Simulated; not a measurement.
A plane-wave DFT run (scalar-relativistic PAW potentials unless the input names others): input and command.

```yaml
crystal:
  lattice:
    - [0.0, 1.9149654115, 1.9149654115]
    - [2.0107136821, 0.0, 1.9149654115]
    - [2.0107136821, 1.9149654115, 0.0]
  atoms:
    - { symbol: Rh, position: [0.0, 0.0, 0.0] }
basis:
  ecutwfc: 420
kpoints:
  mp_grid: { grid: [26, 26, 26] }
hamiltonian:
  xc: PBE-sol
scf:
  occupations: { method: gaussian, width: 0.15 }
  max_iter: 75
output:
  forces: true
  eigenvalues: true
  stress: true
```

```bash
dft run input.yaml --threads 1 --pin off --max-ram 2560MiB --backend cpu --events-out ev --progress --plain --runs-dir out
```

Will this input run?

The program refuses it, because of an unknown functional (hamiltonian.xc: "pbe" → "PBE-sol"; the functional meant is spelt pbesol). With the sound run's settings it is accepted.

Abridged log:
```
Error: YAML parse error: error: line 13 column 7: hamiltonian.xc: unknown variant `PBE-sol`, expected one of `lda`, `lda-pw`, `pw92`, `pbe`, `pbesol`, `rpbe`, `revpbe`, `blyp`, `pbe0`, `revpbe0`, `b3lyp`, `b3lyp5`, `hse06`, `wpbeh`, `hiss`, `lc_wpbe`, `cam_b3lyp`, `hf`, `r2scan`, `r2scanh`, `r2scan0`, `r2scan50`
  --> <input>:13:7
   |
11 |   mp_grid: { grid: [26, 26, 26] }
12 | hamiltonian:
13 |   xc: PBE-sol
   |       ^ hamiltonian.xc: unknown variant `PBE-sol`, expected one of `lda`, `lda-pw`, `pw92`, `pbe`, `pbesol`, `rpbe`, `revpbe`, `blyp`, `pbe0`, `revpbe0`, `b3lyp`, `b3lyp5`, `hse06`, `wpbeh`, `hiss`, `lc_wpbe`, `cam_b3lyp`, `hf`, `r2scan`, `r2scanh`, `r2scan0`, `r2scan50`
14 | scf:
15 |   occupations: { method: gaussian, width: 0.15 }
   |
```